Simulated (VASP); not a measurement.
# TiS (P-6m2) in VASP: a series of runs, part 2 of 2

VASP 6.6.1. The steps go on from the part before.

## (3) Single point, PBE

The input, INCAR:

```
PREC     = Accurate       # precision mode
ENCUT    = 400            # plane-wave cutoff, eV
EDIFF    = 1E-6           # SCF threshold, eV
ISMEAR   = 0              # smearing method
SIGMA    = 0.02           # smearing width, eV
LREAL    = F              # projectors in reciprocal space
LASPH    = T              # aspherical terms in the spheres
NELM     = 60             # most SCF steps
ALGO     = Normal         # electronic algorithm
ISIF     = 2              # what is computed and relaxed
LWAVE    = F              # write WAVECAR
LCHARG   = F              # write CHGCAR
GGA      = PE             # functional
NBANDS   = 16             # bands
```

The input, KPOINTS:

```
regular mesh
0
Gamma
  5 5 4
```

The input, POSCAR:

```
TiS
1.0
    3.2671707815      0.0000000000      0.0000000000
   -1.6335853908      2.8294528953      0.0000000000
    0.0000000000      0.0000000000      3.2170621100
Ti S
1 1
Direct
    0.6666666667      0.3333333333      0.0000000000
    0.0000000000      0.0000000000      0.5000000000
```

Potentials or basis: VASP PAW PBE potentials, release 64 (Ti_sv_GW, S_GW).

Command:

```
cat potpaw_PBE.64/Ti_sv_GW/POTCAR potpaw_PBE.64/S_GW/POTCAR > POTCAR
mpirun -np 1 vasp_std > vasp.out
```

OUTCAR:

```text
PREC = Accurate
   ENCUT = 400
   EDIFF = 1E-6
   ISMEAR = 0
   LREAL = F
   LASPH = T
   NELM = 60
   ISIF = 2
   GGA = PE

 ion  position               nearest neighbor table
   1  0.667  0.333  0.000-   2 2.48   2 2.48   2 2.48   2 2.48   2 2.48   2 2.48
   2  0.000  0.000  0.500-   1 2.48   1 2.48   1 2.48   1 2.48   1 2.48   1 2.48

  LATTYP: Found a hexagonal cell.
 ALAT       =     3.2671707815
 C/A-ratio  =     0.9846629776

  Lattice vectors:

 A1 = (   3.2671707815,   0.0000000000,   0.0000000000)
 A2 = (  -1.6335853908,   2.8294528953,   0.0000000000)
 A3 = (   0.0000000000,   0.0000000000,   3.2170621100)

Analysis of symmetry for initial positions (statically):
=====================================================================
 Subroutine PRICEL returns:
 Original cell was already a primitive cell.

 Routine SETGRP: Setting up the symmetry group for a
 hexagonal supercell.

 Subroutine GETGRP returns: Found 12 space group operations
 (whereof 12 operations were pure point group operations)
 out of a pool of 24 trial point group operations.

The static configuration has the point symmetry D_3h.

Analysis of symmetry for dynamics (positions and initial velocities):
=====================================================================
 Subroutine PRICEL returns:
 Original cell was already a primitive cell.

 Routine SETGRP: Setting up the symmetry group for a
 hexagonal supercell.

 Subroutine GETGRP returns: Found 12 space group operations
 (whereof 12 operations were pure point group operations)
 out of a pool of 24 trial point group operations.

The dynamic configuration has the point symmetry D_3h.

 Subroutine INISYM returns: Found 12 space group operations
 (whereof 12 operations are pure point group operations),
 and found     1 'primitive' translations

[... 100 lines left out ...]
   EFERMI_NEDOS =   21; number of points for ismear=-14 and -15
   IALGO  =     38    algorithm
   IMIX   =      4    mixing-type and parameters
     AMIX     =   0.40;   BMIX     =  1.00
     AMIX_MAG =   1.60;   BMIX_MAG =  1.00
  volume/ion in A,a.u.               =      14.87       100.35
  Fermi-wavevector in a.u.,A,eV,Ry     =   1.384802  2.616897 26.091582  1.917677
  Thomas-Fermi vector in A             =   2.509272
   LORBIT       =      0    0 simple, 1 ext, 2 COOP (PROOUT), +10 PAW based schemes
   GGA     = PE    functional components
   LHFCALC =     F    Hartree Fock is set to
   AEXX    =    0.0000 exact exchange contribution
   IVDW    =     0    specifies the selected vdW correction
   LEPSILON=     F    determine dielectric tensor
   LRPA    =     F    only Hartree local field effects (RPA)
 non-spin polarized calculation
 Gauss-broadening in eV      SIGMA  =   0.02
  energy-cutoff  :      400.00
  volume of cell :       29.74
 maximum number of plane-waves:       551
 NGX is ok and might be reduce to    24
   NGX = 11   NGY = 11   NGZ = 11

 number of electron      17.9999996 magnetization

 Free energy of the ion-electron system (eV)
  ---------------------------------------------------
  ext. energy  EPLUGINS =         0.00000000
  ---------------------------------------------------
  free energy    TOTEN  =       -17.11645121 eV

  energy without entropy =      -17.11617180  energy(sigma->0) =      -17.11631151

 E-fermi :   9.9751     XC(G=0): -11.7626

 val. band max:        9.7620527629   @ k =   0.0000   0.0000   0.5000
 cond. band min:       9.9765581694   @ k =   0.0000   0.0000   0.2500
 fundamental gap:      0.2145054065
 Fermi energy:         9.9751350531

 k-point     1 :       0.0000    0.0000    0.0000
  band No.  band energies     occupation
      1     -47.4266      2.00000
      2     -23.7463      2.00000
      3     -23.5683      2.00000
      4     -23.5683      2.00000
      5      -5.9445      2.00000
      6       6.6612      2.00000
[... 262 lines left out ...]
      3     -23.7178      2.00000
      4     -23.6359      2.00000
      5      -3.6672      2.00000
      6       3.5011      2.00000
[... 8 lines left out ...]
     15      15.4493      0.00000
     16      17.4842      0.00000

------------------------ aborting loop because EDIFF is reached ----------------------------------------

  FORCE on cell =-STRESS in cart. coord.  units (eV):
  Direction    XX          YY          ZZ          XY          YZ          ZX
  --------------------------------------------------------------------------------------
  -------------------------------------------------------------------------------------
  Total       -0.2831410     -0.2831410     -0.3627596      0.0000000     -0.0000000      0.0000000
  in kB      -15.2538555    -15.2538555    -19.5432015      0.0000000     -0.0000000      0.0000000
  external PRESSURE =     -16.6836375 kB  Pullay stress =       0.0000000 kB

 VOLUME and BASIS-vectors are now :
 -----------------------------------------------------------------------------
  energy-cutoff  :      400.00
  volume of cell :       29.74
      direct lattice vectors                 reciprocal lattice vectors
     3.267170781  0.000000000  0.000000000     0.306075215  0.176712608  0.000000000
    -1.633585391  2.829452895  0.000000000     0.000000000  0.353425216  0.000000000
     0.000000000  0.000000000  3.217062110     0.000000000  0.000000000  0.310842615

 POSITION                                       TOTAL-FORCE (eV/Angst)
 -----------------------------------------------------------------------------------
      1.63359      0.94315      0.00000         0.000000     -0.000000      0.000000
      0.00000      0.00000      1.60853         0.000000      0.000000      0.000000
 -----------------------------------------------------------------------------------
    total drift:                               -0.000001      0.000000      0.000000

  FREE ENERGIE OF THE ION-ELECTRON SYSTEM (eV)
  ---------------------------------------------------
  free  energy   TOTEN  =       -17.1164512078 eV

  energy  without entropy=      -17.1161718026  energy(sigma->0) =      -17.11631151
```

OSZICAR:

```text
N       E                     dE             d eps       ncg     rms          rms(c)
DAV:   1     0.131979475479E+03    0.13198E+03   -0.88619E+03   552   0.975E+02
DAV:   2    -0.122949960611E+02   -0.14427E+03   -0.13734E+03   752   0.421E+02
DAV:   3    -0.206158102317E+02   -0.83208E+01   -0.82573E+01   768   0.100E+02
DAV:   4    -0.207599923758E+02   -0.14418E+00   -0.14407E+00   592   0.106E+01
DAV:   5    -0.207717784204E+02   -0.11786E-01   -0.11785E-01   840   0.331E+00    0.933E+00
DAV:   6    -0.171760184980E+02    0.35958E+01   -0.14620E+01   816   0.497E+01    0.294E+00
DAV:   7    -0.171386302794E+02    0.37388E-01   -0.59955E-01   752   0.127E+01    0.146E+00
DAV:   8    -0.171221972967E+02    0.16433E-01   -0.12347E-01   784   0.354E+00    0.417E-01
DAV:   9    -0.171164676296E+02    0.57297E-02   -0.18126E-02   808   0.195E+00    0.910E-02
DAV:  10    -0.171166332591E+02   -0.16563E-03   -0.12075E-03   752   0.335E-01    0.735E-02
DAV:  11    -0.171165211893E+02    0.11207E-03   -0.13448E-03   824   0.565E-01    0.536E-02
DAV:  12    -0.171164515227E+02    0.69667E-04   -0.30226E-04   784   0.284E-01    0.466E-03
DAV:  13    -0.171164512078E+02    0.31488E-06   -0.83649E-06   736   0.381E-02
   1 F= -.17116451E+02 E0= -.17116312E+02  d E =-.279405E-03
```

stdout:

```text
POSCAR found type information on POSCAR TiS
 POSCAR found :  2 types and       2 ions
 scaLAPACK will be used
 LDA part: xc-table for (Slater+PW92), standard interpolation
 POSCAR, INCAR and KPOINTS ok, starting setup
 FFT: planning ... GRIDC
 FFT: planning ... GRID_SOFT
 FFT: planning ... GRID
 WAVECAR not read
 entering main loop
```

Run time: 4.8 s. Hardware: 1 thread of Intel Xeon 6975P-C (Granite Rapids), shared host; peak memory 0.14 GiB.

Results:

- Free energy: -17.1165 eV
- Band gap on the k mesh: none (metal or under the smearing width)

Caveat: the k mesh is coarse (spacing up to 0.49 Å⁻¹), so the values aren't converged; the cutoff is under 1.25 times the usual one of these potentials, so pressure, stress and relaxed cells hold a basis-set (Pulay) error.

## (4) Single point, PBE

The input, INCAR:

```
SYSTEM = TiS
PREC     = Accurate       ! precision mode
ENCUT    = 450            ! plane-wave cutoff, eV
EDIFF    = 1E-6           ! SCF threshold, eV
ISMEAR   = 0              ! smearing method
SIGMA    = 0.02           ! smearing width, eV
LREAL    = .FALSE.        ! projectors in reciprocal space
LASPH    = .TRUE.         ! aspherical terms in the spheres
NELM     = 80             ! most SCF steps
ALGO     = Normal         ! electronic algorithm
ISIF     = 2              ! what is computed and relaxed
LWAVE    = .FALSE.        ! write WAVECAR
LCHARG   = .TRUE.         ! write CHGCAR
GGA      = PE             ! functional
LELF     = .TRUE.         ! ELF
LVHAR    = .TRUE.
```

The input, KPOINTS:

```
Automatic mesh
0
G
  6 6 5
  0 0 0
```

POSCAR is that of step 3.

Command:

```
cat potpaw_PBE.64/Ti_sv_GW/POTCAR potpaw_PBE.64/S_GW/POTCAR > POTCAR
mpirun -np 1 vasp_std > vasp.out
```

Run time: 9.5 s. Hardware: 1 thread of Intel Xeon Platinum 8259CL at 2.50GHz (Skylake/Cascade Lake), shared host; peak memory 0.15 GiB.

The run converged. Its results:

```
Free energy            : -17.1446 eV
Pressure               : 0.0 GPa
Band gap on the k mesh : none (metal or under the smearing width)
```

Stress tensor (GPa, compression positive):
```
 0.03  0.00  0.00
 0.00  0.03  0.00
 0.00  0.00 -0.07
```

Levels at points of the mesh, in eV from the Fermi level:
| k point | band 5 | band 6 | band 7 | band 8 | band 9 | band 10 | band 11 | band 12 | band 13 |
| --- | --- | --- | --- | --- | --- | --- | --- | --- | --- |
| (0.00, 0.00, 0.00) | -15.75 | -3.14 | -3.14 | -2.73 | -2.12 | 1.32 | 1.32 | 2.62 | 2.63 |
| (0.50, 0.00, 0.00) | -14.04 | -7.47 | -3.72 | -3.02 | -1.81 | 0.84 | 2.14 | 2.23 | 3.22 |

Caveat: the k mesh is coarse (spacing up to 0.39 Å⁻¹), so the values aren't converged; the cutoff is under 1.25 times the usual one of these potentials, so pressure, stress and relaxed cells hold a basis-set (Pulay) error.

## (5) Overview

```tsv
task	level	potentials or basis	cell	k mesh	cutoff (eV)	smearing	target pressure	mesh quality	gap on the mesh (eV)	pressure (GPa)
relaxation of cell and atoms	PBEsol	VASP PAW PBE potentials, release 64 (Ti_sv, S)	relaxed to 30 GPa	9 × 9 × 8	600	fermi-dirac 0.05 eV	30 GPa	not flagged	none	30.0
single point	PBE	VASP PAW PBE potentials, release 64 (Ti_sv_GW, S_GW)	as given	5 × 5 × 4	400	gaussian 0.02 eV	-	coarse	none	-
single point	PBE	VASP PAW PBE potentials, release 64 (Ti_sv_GW, S_GW)	as given	6 × 6 × 5	450	gaussian 0.02 eV	-	coarse	none	0.0
```

Alike in all rows: no spin polarisation.

Caveats: some runs use coarse meshes; the cutoff is under 1.25 times the usual one of these potentials, so pressure, stress and relaxed cells hold a basis-set (Pulay) error (some runs); the cell is relaxed towards a set pressure, so the enthalpy falls and the energy may rise (some runs); the PAW data sets were made with another functional, which shifts forces and pressure a little (some runs).

Absolute energies hang on the potentials; compare differences alone.
